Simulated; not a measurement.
# Sc2BC2 (I4/mmm): further runs

One crystal, Sc2BC2, is run at these levels: PBE, PBEsol; tasks: single point.

Program: an electronic-structure code. These are calculated values, not measurements. Logs are shortened: lines on timing, memory, paths and dates and some standing lists are left out, and cuts for length are marked.

## (1) The structure

Symmetry: I4/mmm, No. 139, tetragonal system. Conventional cell: a = 3.326 Å, b = 3.326 Å, c = 10.674 Å, α = 90.00°, β = 90.00°, γ = 90.00°. Sc (site symmetry 4mm) is surrounded by 5 C at 2.24 to 2.36 Å. Around C (site symmetry 4mm) lie 1 B at 1.47 Å. B (site symmetry 4/mmm) has 2 C at 1.47 Å as nearest neighbours.

## (2) Single point, PBE

The input, input.yaml:

```yaml
crystal:
  lattice:
    - [-1.66295, 1.66295, 5.33705]
    - [1.66295, -1.66295, 5.33705]
    - [1.66295, 1.66295, -5.33705]
  atoms:
    - { symbol: Sc, position: [0.65241, 0.65241, 0.0] }
    - { symbol: Sc, position: [0.34759, 0.34759, 0.0] }
    - { symbol: C, position: [0.86184, 0.86184, 0.0] }
    - { symbol: C, position: [0.13816, 0.13816, 0.0] }
    - { symbol: B, position: [0.0, 0.0, 0.0] }
hamiltonian:
  xc: pbe
  pseudopotentials: { kind: paw }
kpoints:
  mp_grid: { grid: [11, 11, 11] }
scf:
  occupations: { method: gaussian, width: 0.02 }
output:
  forces: true
  stress: true
  eigenvalues: true
```

Potentials or basis: built-in PAW.

Launch:

```
$ dft run input.yaml --threads 2 --pin off --max-ram 5632MiB --backend cpu --events-out ev --progress --plain --runs-dir out
```

What it wrote:

```text
Warning: RAYON_NUM_THREADS=2 ignored (pool sized by the plan → 2); use --threads N
basis.fft_grid_basis auto: the FFT boxes are laid along the combinations [[1, 0, 1], [0, 1, 1], [0, 0, 1]] of the cell's own vectors, 3.326, 3.326 and 5.832 Å long. The dense box has 24×24×40 points. Along the cell's own vectors, as sized, it would have 40×40×40, 2.78 times as many. Of the 16 symmetry operations that the crystal satisfies within crystal.symmetry.tolerance (time reversal apart; of a slab, those that keep its plane) the dense box along the cell's own vectors carries 16, and the one as laid loses 12 of those. basis.fft_grid_basis: typed keeps the cell's own vectors: state it where this run's energies or levels are differenced outside the engine with another run's, or held beside a run that keeps those vectors.
Engine: dft, aarch64-unknown-linux-gnu
Pseudopotentials: kind: paw
Pseudopotential: Sc, paw, valence charge 11, recommended cutoff 420 eV (normal), Sc.paw
Pseudopotential: C, paw, valence charge 4, recommended cutoff 420 eV (normal), C.paw
Pseudopotential: B, paw, valence charge 3, recommended cutoff 420 eV (normal), B.paw
Functional definition: PBE
  parameter kappa = 0.804
  parameter beta = 0.06672455060314922
  exchange = pbe_x(kappa = kappa, mu = beta*pi^2/3)
  correlation = pbe_c(beta = beta)
Crystal: 5 atoms, lattice volume = 59.036 Å³
Basis set: ecut = 420 eV, 1173 PW (Γ), FFT grids on a1+a3, a2+a3, a3, exchange–correlation on 48×48×80 points (8 copies of the dense FFT grid, shifted against one another)
Bands: 22, of which v1, the nominal top of the filled ones, is band 17 counted from 1 (16 counted from 0)
Symmetry: 16 space group operations
Space group: I4/mmm (ITA 139), of the structure as read, at distance tolerance 3.9e-5 Å
k-points: 126 of 1331
Non-local potential: Sc, projectors of the file, l = 0: 3, l = 1: 2, l = 2: 3, l = 3: 1
Non-local potential: C, projectors of the file, l = 0: 2, l = 1: 2, l = 2: 1
Non-local potential: B, projectors of the file, l = 0: 2, l = 1: 2, l = 2: 1
PAW form: soft (Blöchl's): semilocal exchange-correlation on the pseudo side does not see the compensation charge
PAW one-centre angular grid: Sc, 590 points (default); XC on 64 Gauss nodes
PAW one-centre angular grid: C, 110 points (default); XC on 64 Gauss nodes
PAW one-centre angular grid: B, 110 points (default); XC on 64 Gauss nodes
Initial density: superposition of atomic densities (neutral atoms: chi_scale 0, normalization atom), corrected by the library's trained network
Initial wavefunctions: pseudopotential atomic-orbital guess
Functional: x = pbe(κ = 0.804, μ = 0.2195149727645171), c = pbe(β = 0.06672455060314922)
SCF iter   1: F=—  HF=-4932.304279 eV  |F-HF|=—  |Δ(HF+E_count)|=         —  Δρ=3.86e-3  dr2=1.02e-2  ethr=1.77e-3  ⟨swp⟩=4.9  Hψ=10875  notcnv=0
preconditioner: auto → Kerker (q_TF=auto, 2.476 Å⁻¹)  [metal: Δε(μ)=0.012 eV  Ē_g=7.710 eV  σ=0.020 eV  W_gap=0.33  n_scr=12 (ndim 8)  ℏωp=19.9 eV  f_vac=0.000  D(μ)=3.70/eV (n_scr^D=32)]
SCF iter   2: F=—  HF=-4932.302641 eV  |F-HF|=—  |Δ(HF+E_count)|=   1.64e-3  Δρ=1.99e-3  dr2=2.86e-3  ethr=3.08e-5  ⟨swp⟩=2.5  Hψ=5007  notcnv=0  defer=142
SCF iter   3: F=—  HF=-4932.302310 eV  |F-HF|=—  |Δ(HF+E_count)|=   3.31e-4  Δρ=4.54e-4  dr2=1.79e-4  ethr=8.67e-6  ⟨swp⟩=2.0  Hψ=4223  notcnv=0  defer=142
SCF iter   4: F=—  HF=-4932.302300 eV  |F-HF|=—  |Δ(HF+E_count)|=   1.03e-5  Δρ=1.65e-4  dr2=1.69e-5  ethr=5.42e-7  ⟨swp⟩=2.0  Hψ=3665  notcnv=0  defer=142
SCF iter   5: F=—  HF=-4932.302275 eV  |F-HF|=—  |Δ(HF+E_count)|=   2.47e-5  Δρ=4.93e-5  dr2=1.43e-6  ethr=5.12e-8  ⟨swp⟩=2.1  Hψ=3540  notcnv=0  defer=142
SCF iter   6: F=-4932.302275 eV  HF=-4932.302275 eV  |F-HF|=2.20e-9  |Δ(HF+E_count)|=   2.48e-7  Δρ=1.20e-5  dr2=7.27e-8  ethr=3.03e-10  ⟨swp⟩=6.5  Hψ=12236  notcnv=0
SCF 1 converged in 6 iterations: F = -4932.302275 eV  dr2 = 7.27e-8
SCF converged after 6 iterations
Free energy (F): -4932.302275 eV
Harris-Foulkes:  -4932.302275 eV  (|F-HF|=2.20e-9)
Internal energy: -4932.301520 eV  (E = F + TS)
E sigma→0 (E₀):  -4932.301898 eV
Entropy (-TS):   -0.000755 eV (-0.151 meV/atom)
Fermi energy:    11.275669 eV
--- Per-component energies (eV) ---
  E_band       = -239.394338
  E_kinetic    = 752.980596
  E_local      = -1717.039097  (includes V_loc(G=0)·N_el)
  E_nonlocal   = 228.112321
  E_hartree    = 581.264095
  E_xc         = -340.252732
  E_vxc        = -420.031356  (∫ρ·V_xc dr)
  E_paw        = -2186.587209  (= ΣΔE_a)
  E_vpaw       = -245.949073  (= ΣTr[D̂ρ^β])
  E_aug_tail   = 0.000033  (compensation charges beyond the density's cutoff)
  E_ewald      = -2250.779527
  E_smearing   = -0.000755  (= −TS)
  E_closure    = 0.000000  (closes the sum)
  Σ components = -4932.302275   (vs F -4932.302275, Δ=0.00e0)
--- Forces (eV/Å), atoms counted from 1 ---
  atom   1  Sc    -0.00000000    -0.00000000    -0.01487555
  atom   2  Sc    -0.00000000    -0.00000000     0.01487555
  atom   3  C      0.00000000     0.00000000    -0.29119523
  atom   4  C      0.00000000     0.00000000     0.29119523
  atom   5  B     -0.00000000     0.00000000     0.00000000
  max |Σ_I F_I| component: 5.55e-17 eV/Å
--- Stress (GPa, compression-positive) ---
        1.111029       0.000000       0.000000
        0.000000       1.111029       0.000000
        0.000000       0.000000       1.838771
  P = ⅓ Tr σ = 1.3536 GPa (13.536 kbar)
--- Band table (eV; the first three rows and the last of 126) ---
  k-point 0: bands = ["-37.5895", "-37.5096", "-16.5027", "-16.1525", "-16.1525", "-16.1400", "-16.0330", "-16.0330", "-1.6868", "0.1107", "5.4706", "8.1766", "9.2393", "9.2393", "11.2307", "11.2311", "11.2311", "11.6930", "12.3183", "13.9666", "13.9666", "14.1265"]
  k-point 1: bands = ["-37.5839", "-37.5094", "-16.4952", "-16.2080", "-16.1696", "-16.0942", "-16.0585", "-16.0447", "-1.5376", "0.2188", "5.5305", "8.1661", "8.6891", "8.8361", "10.2520", "10.4750", "11.7509", "12.4553", "12.8711", "13.8177", "14.1930", "14.2657"]
  k-point 2: bands = ["-37.5689", "-37.5091", "-16.4754", "-16.2581", "-16.2154", "-16.1231", "-16.0762", "-16.0684", "-1.1631", "0.4631", "5.7303", "7.6983", "8.1225", "8.1516", "9.3487", "9.5714", "11.6170", "13.4282", "13.7874", "13.8619", "14.5037", "14.7577"]
  k-point 125: bands = ["-37.5753", "-37.5211", "-16.3814", "-16.2861", "-16.1622", "-16.1593", "-16.0370", "-16.0211", "-1.2278", "-0.3017", "6.1187", "6.8887", "8.8649", "9.2947", "11.0671", "11.2169", "11.2439", "12.5291", "12.5823", "13.1795", "14.1943", "14.6137"]
```

Run time: 4.1 s. Hardware: 2 threads of Arm Neoverse V1, shared host; peak memory 0.42 GiB.

Results:

```
Free energy            : -4932.3023 eV
Pressure               : 1.4 GPa
Largest force          : 0.291 eV/Å
Band gap on the k mesh : none (metal or under the smearing width)
```

Forces on the atoms (eV/Å):
```
Sc   0.000  0.000 -0.015
Sc   0.000  0.000  0.015
C    0.000  0.000 -0.291
C    0.000  0.000  0.291
B    0.000  0.000  0.000
```

Stress tensor (GPa, compression positive):
```
1.11 0.00 0.00
0.00 1.11 0.00
0.00 0.00 1.84
```

Levels at points of the mesh, in eV from the Fermi level:
```
           k point  band 12  band 13  band 14  band 15  band 16  band 17  band 18  band 19  band 20  band 21
(0.00, 0.00, 0.00)    -3.10    -2.04    -2.04    -0.05    -0.04    -0.04     0.42     1.04     2.69     2.69
```

## (3) Single point, PBEsol

Changes to input.yaml since step 2:

```diff
@@ -12,3 +12,3 @@
 hamiltonian:
-  xc: pbe
+  xc: pbesol
   pseudopotentials: { kind: paw }
@@ -17,3 +17,3 @@
 scf:
-  occupations: { method: gaussian, width: 0.02 }
+  occupations: { method: gaussian, width: 0.1 }
 output:
@@ -22 +22,5 @@
   eigenvalues: true
+  write_density: true
+  write_potential: true
+  elf: true
+  volumetric_format: npy
```

Potentials or basis: built-in PAW.

Launch:

```
$ dft run input.yaml --threads 2 --pin off --max-ram 5632MiB --backend cpu --events-out ev --progress --plain --runs-dir out
```

Wall time 7 s (2 threads of Arm Neoverse V1, shared host); peak memory 0.43 GiB.

Results (log left out):

```yaml
Free_energy: -4871.8512 eV
Pressure: -2.8 GPa
Largest_force: 0.441 eV/Å
Band_gap_on_the_k_mesh: none (metal or under the smearing width)
```

Forces in eV/Å, atoms in the order of the input:
```
Sc   0.000  0.000  0.051
Sc   0.000  0.000 -0.051
C    0.000  0.000 -0.441
C    0.000  0.000  0.441
B    0.000  0.000  0.000
```

Stress tensor (GPa, compression positive):
```
-3.51  0.00  0.00
 0.00 -3.51  0.00
 0.00  0.00 -1.34
```

Levels at points of the mesh, in eV from the Fermi level:
```
           k point  band 13  band 14  band 15  band 16  band 17  band 18  band 19  band 20
(0.00, 0.00, 0.00)    -2.00    -2.00    -0.07    -0.01    -0.01     0.43     1.02     2.72
```

Caveat: the PAW data sets come from PBE, with cores solved anew for the run's functional, which leaves a small shift of forces and pressure.
